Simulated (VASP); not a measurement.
# CeH2 (Fm-3m) in VASP: notebook

Runs on CeH2. Level: PBE. Tasks: single point.

Everything below comes from runs of VASP 6.6.1. Logs are shortened: lines on timing, memory, paths and dates and some standing lists are left out, and cuts for length are marked.

## (1) Starting point

It takes space group Fm-3m (No. 225, cubic). The conventional cell has a = 5.590 Å, b = 5.590 Å, c = 5.590 Å, α = 90.00°, β = 90.00°, γ = 90.00°. Ce (site symmetry m-3m) has 8 H at 2.42 Å as nearest neighbours. Around H (site symmetry -43m) lie 4 Ce at 2.42 Å.

## (2) Single point, PBE, collinear spin, ferromagnetic start

Input file INCAR:

```
SYSTEM = CeH2
ADDGRID  = .FALSE.      
ALGO     = Normal         ! electronic algorithm
EDIFF    = 1E-6           ! SCF threshold, eV
ENCUT    = 450            ! plane-wave cutoff, eV
GGA      = PE             ! functional
ISIF     = 2              ! what is computed and relaxed
ISMEAR   = 0              ! smearing method
ISPIN    = 2              ! spin polarisation
LASPH    = .TRUE.         ! aspherical terms in the spheres
LCHARG   = .FALSE.        ! write CHGCAR
LMAXMIX  = 6              ! l up to which the mixer works
LORBIT   = 11             ! projections on sites
LREAL    = .FALSE.        ! projectors in reciprocal space
LWAVE    = .FALSE.        ! write WAVECAR
MAGMOM   = 1 0 0          ! initial moments
NBANDS   = 18             ! bands
NELM     = 100            ! most SCF steps
PREC     = Accurate       ! precision mode
SIGMA    = 0.05           ! smearing width, eV
```

Input file KPOINTS:

```
k-points
0
G
  2 2 2
  0 0 0
```

Input file POSCAR:

```
CeH2
1.0
    0.0000000000      2.7950000000      2.7950000000
    2.7950000000      0.0000000000      2.7950000000
    2.7950000000      2.7950000000      0.0000000000
Ce H
1 2
Direct
    0.0000000000      0.0000000000      0.0000000000
    0.7500000000      0.7500000000      0.7500000000
    0.2500000000      0.2500000000      0.2500000000
```

Potentials or basis: VASP PAW PBE potentials, release 64 (Ce, H).

On the command line:

```bash
> cat potpaw_PBE.64/Ce/POTCAR potpaw_PBE.64/H/POTCAR > POTCAR
> mpirun -np 1 vasp_std > vasp.out
```

OUTCAR:

```text
SYSTEM = CeH2
   EDIFF = 1E-6
   ENCUT = 450
   GGA = PE
   ISIF = 2
   ISMEAR = 0
   ISPIN = 2
   LASPH = .TRUE.
   LORBIT = 11
   LREAL = .FALSE.
   NELM = 100
   PREC = Accurate

 Found      3 irreducible k-points:

 Following reciprocal coordinates:
            Coordinates               Weight
  0.000000  0.000000  0.000000      1.000000
  0.500000  0.000000  0.000000      4.000000
  0.500000  0.500000  0.000000      3.000000
   k-points           NKPTS =      3   k-points in BZ     NKDIM =      3   number of bands    NBANDS=     18
   number of dos      NEDOS =    301   number of ions     NIONS =      3
   total plane-waves  NPLWV =  21952
   dimension x,y,z NGX =    28 NGY =   28 NGZ =   28
   dimension x,y,z NGXF=    56 NGYF=   56 NGZF=   56
   ions per type =               1   2
   NGX,Y,Z   is equivalent  to a cutoff of  11.78, 11.78, 11.78 a.u.
   NGXF,Y,Z  is equivalent  to a cutoff of  23.55, 23.55, 23.55 a.u.
 SYSTEM =  CeH2
   PREC   = accura    normal or accurate (medium, high low for compatibility)
   ISTART =      0    job   : 0-new  1-cont  2-samecut
   ICHARG =      2    charge: 1-file 2-atom 10-const
   ISPIN  =      2    spin polarized calculation?
   LNONCOLLINEAR =      F non collinear calculations
   LSORBIT =      F    spin-orbit coupling
   LASPH  =      T    aspherical Exc in radial PAW
   ENCUT  =  450.0 eV  33.07 Ry    5.75 a.u.   6.84  6.84  6.84*2*pi/ulx,y,z
   NELM   =    100;   NELMIN=  2; NELMDL= -5     # of ELM steps
   EDIFF  = 0.1E-05   stopping-criterion for ELM
[... 12 lines left out ...]
   EMIN   =  10.00;   EMAX   =-10.00  energy-range for DOS
   EFERMI =   0.00;   METHOD = LEGACY
   ISMEAR =     0;   SIGMA  =   0.05  broadening in eV -4-tet -1-fermi 0-gaus
   EFERMI_NEDOS =   21; number of points for ismear=-14 and -15
   IALGO  =     38    algorithm
   IMIX   =      4    mixing-type and parameters
     AMIX     =   0.40;   BMIX     =  1.00
     AMIX_MAG =   1.60;   BMIX_MAG =  1.00
  volume/ion in A,a.u.               =      14.56        98.23
  Fermi-wavevector in a.u.,A,eV,Ry     =   1.120450  2.117343 17.080856  1.255408
  Thomas-Fermi vector in A             =   2.257096
   LORBIT       =     11    0 simple, 1 ext, 2 COOP (PROOUT), +10 PAW based schemes
   GGA     = PE    functional components
   LHFCALC =     F    Hartree Fock is set to
   AEXX    =    0.0000 exact exchange contribution
   IVDW    =     0    specifies the selected vdW correction
   LEPSILON=     F    determine dielectric tensor
   LRPA    =     F    only Hartree local field effects (RPA)
 spin polarized calculation
 Gauss-broadening in eV      SIGMA  =   0.05
  energy-cutoff  :      450.00
  volume of cell :       43.67
 maximum number of plane-waves:       960
 NGX is ok and might be reduce to    28
   NGX = 13   NGY = 13   NGZ = 13

 number of electron      14.0000001 magnetization       1.2499793

 Free energy of the ion-electron system (eV)
  ---------------------------------------------------
  ext. energy  EPLUGINS =         0.00000000
  ---------------------------------------------------
  free energy    TOTEN  =       -14.03341161 eV

  energy without entropy =      -14.01458470  energy(sigma->0) =      -14.02399815

 E-fermi :   6.3785     XC(G=0):  -9.6586

 val. band max:        6.3095480327   @ k =   0.0000   0.0000   0.0000
 cond. band min:       6.3955826298   @ k =   0.5000   0.0000   0.0000
 fundamental gap:      0.0860345971
 Fermi energy:         6.3785316461

 spin component 1

 k-point     1 :       0.0000    0.0000    0.0000
  band No.  band energies     occupation
      1     -29.1296      1.00000
      2     -11.5968      1.00000
      3     -11.5968      1.00000
      4     -11.5968      1.00000
      5      -1.0713      1.00000
      6       3.1458      1.00000
[... 10 lines left out ...]
     17       8.7901      0.00000
     18       8.7901      0.00000

 k-point     2 :       0.5000    0.0000    0.0000
  band No.  band energies     occupation
      1     -29.0408      1.00000
      2     -12.4752      1.00000
      3     -11.7001      1.00000
      4     -11.7001      1.00000
      5       0.2038      1.00000
      6       2.7872      1.00000
[... 10 lines left out ...]
     17      10.2198      0.00000
     18      10.2687      0.00000

 k-point     3 :       0.5000    0.5000    0.0000
  band No.  band energies     occupation
      1     -29.0112      1.00000
      2     -12.4610      1.00000
      3     -11.8757      1.00000
      4     -11.8757      1.00000
      5       0.6640      1.00000
      6       2.7879      1.00000
[... 10 lines left out ...]
     17      10.5485      0.00000
     18      12.6014      0.00000
 Fermi energy:         6.3785316461

 spin component 2

 k-point     1 :       0.0000    0.0000    0.0000
  band No.  band energies     occupation
      1     -28.5956      1.00000
      2     -11.1611      1.00000
      3     -11.1611      1.00000
      4     -11.1611      1.00000
      5      -0.9342      1.00000
      6       3.2135      1.00000
[... 10 lines left out ...]
     17       9.1289      0.00000
     18       9.1289      0.00000

 k-point     2 :       0.5000    0.0000    0.0000
  band No.  band energies     occupation
      1     -28.5025      1.00000
      2     -12.0759      1.00000
      3     -11.2689      1.00000
      4     -11.2689      1.00000
      5       0.2636      1.00000
      6       2.8860      1.00000
[... 10 lines left out ...]
     17      10.5268      0.00000
     18      10.8247      0.00000

 k-point     3 :       0.5000    0.5000    0.0000
  band No.  band energies     occupation
      1     -28.4714      1.00000
      2     -12.0666      1.00000
      3     -11.4499      1.00000
      4     -11.4499      1.00000
      5       0.6994      1.00000
      6       2.8818      1.00000
[... 10 lines left out ...]
     17      10.7805      0.00000
     18      12.9120      0.00000

------------------------ aborting loop because EDIFF is reached ----------------------------------------

  FORCE on cell =-STRESS in cart. coord.  units (eV):
  Direction    XX          YY          ZZ          XY          YZ          ZX
  --------------------------------------------------------------------------------------
  -------------------------------------------------------------------------------------
  Total        0.2281629      0.2281629      0.2281629      0.0000000      0.0000000      0.0000000
  in kB        8.3710546      8.3710546      8.3710546      0.0000000      0.0000000      0.0000000
  external PRESSURE =       8.3710546 kB  Pullay stress =       0.0000000 kB

 VOLUME and BASIS-vectors are now :
 -----------------------------------------------------------------------------
  energy-cutoff  :      450.00
  volume of cell :       43.67
      direct lattice vectors                 reciprocal lattice vectors
     0.000000000  2.795000000  2.795000000    -0.178890877  0.178890877  0.178890877
     2.795000000  0.000000000  2.795000000     0.178890877 -0.178890877  0.178890877
     2.795000000  2.795000000  0.000000000     0.178890877  0.178890877 -0.178890877

 POSITION                                       TOTAL-FORCE (eV/Angst)
 -----------------------------------------------------------------------------------
      0.00000      0.00000      0.00000        -0.000000     -0.000000     -0.000000
      4.19250      4.19250      4.19250        -0.000000     -0.000000      0.000000
      1.39750      1.39750      1.39750         0.000000      0.000000     -0.000000
 -----------------------------------------------------------------------------------
    total drift:                               -0.000000     -0.000000      0.000000

  FREE ENERGIE OF THE ION-ELECTRON SYSTEM (eV)
  ---------------------------------------------------
  free  energy   TOTEN  =       -14.0334116054 eV

  energy  without entropy=      -14.0145846965  energy(sigma->0) =      -14.02399815

 total charge

# of ion       s       p       d       f       tot
--------------------------------------------------
    1        2.045   5.750   0.531   1.230   9.556
    2        0.559   0.004   0.000   0.000   0.563
    3        0.559   0.004   0.000   0.000   0.563
--------------------------------------------------
tot          3.162   5.759   0.531   1.230  10.682

 magnetization (x)

# of ion       s       p       d       f       tot
--------------------------------------------------
    1       -0.004   0.004   0.020   1.080   1.100
    2       -0.009   0.001   0.000   0.000  -0.008
    3       -0.009   0.001   0.000   0.000  -0.008
--------------------------------------------------
tot         -0.021   0.005   0.020   1.080   1.084
```

Wall time 14 s (1 thread of Intel Xeon 6975P-C (Granite Rapids), shared host); peak memory 0.18 GiB.

The run converged, but some of its settings lie outside the range that counts as converged, so its numbers aren't taken as properties of the crystal.

What came out:

```
Free energy                                           : -14.0334 eV
Pressure                                              : 0.8 GPa
Band gap on the k mesh                                : none (metal or under the smearing width)
Net moment                                            : 1.25 μB per cell
Site moments                                          : Ce +1.10; H -0.01 μB
Valence electrons inside the program's atomic spheres : Ce 9.56; H 0.56
```

Caveat: the k mesh is coarse (spacing up to 0.97 Å⁻¹), so the values aren't converged; the magnetic or orbital state may not be the lowest; spin-orbit coupling is left out, which moves the levels of the heavy elements; without U or exact exchange the f levels are misplaced, which can close gaps and shift moments and volumes.

## (3) Single point, PBE, collinear spin, ferromagnetic start

Edit INCAR of step 2 so:

```diff
@@ -4,3 +4,3 @@
 EDIFF    = 1E-6           ! SCF threshold, eV
-ENCUT    = 450            ! plane-wave cutoff, eV
+ENCUT    = 550            ! plane-wave cutoff, eV
 GGA      = PE             ! functional
```

KPOINTS is that of step 2.

POSCAR is that of step 2.

Potentials or basis: VASP PAW PBE potentials, release 64 (Ce, H).

On the command line:

```bash
> cat potpaw_PBE.64/Ce/POTCAR potpaw_PBE.64/H/POTCAR > POTCAR
> mpirun -np 1 vasp_std > vasp.out
```

Run time: 14 s. Hardware: 1 thread of Intel Xeon 6975P-C (Granite Rapids), shared host; peak memory 0.19 GiB.

These settings aren't checked as converged: the numbers below hold their error.

Results:

```
Free energy                                           : -14.0355 eV
Pressure                                              : 1.0 GPa
Band gap on the k mesh                                : none (metal or under the smearing width)
Net moment                                            : 1.25 μB per cell
Site moments                                          : Ce +1.10; H -0.01 μB
Valence electrons inside the program's atomic spheres : Ce 9.56; H 0.56
```

Caveat: the k mesh is coarse (spacing up to 0.97 Å⁻¹), so the values aren't converged; the magnetic or orbital state may not be the lowest; spin-orbit coupling is left out, which moves the levels of the heavy elements; without U or exact exchange the f levels are misplaced, which can close gaps and shift moments and volumes.

(Part 1 of 3 ends here.)
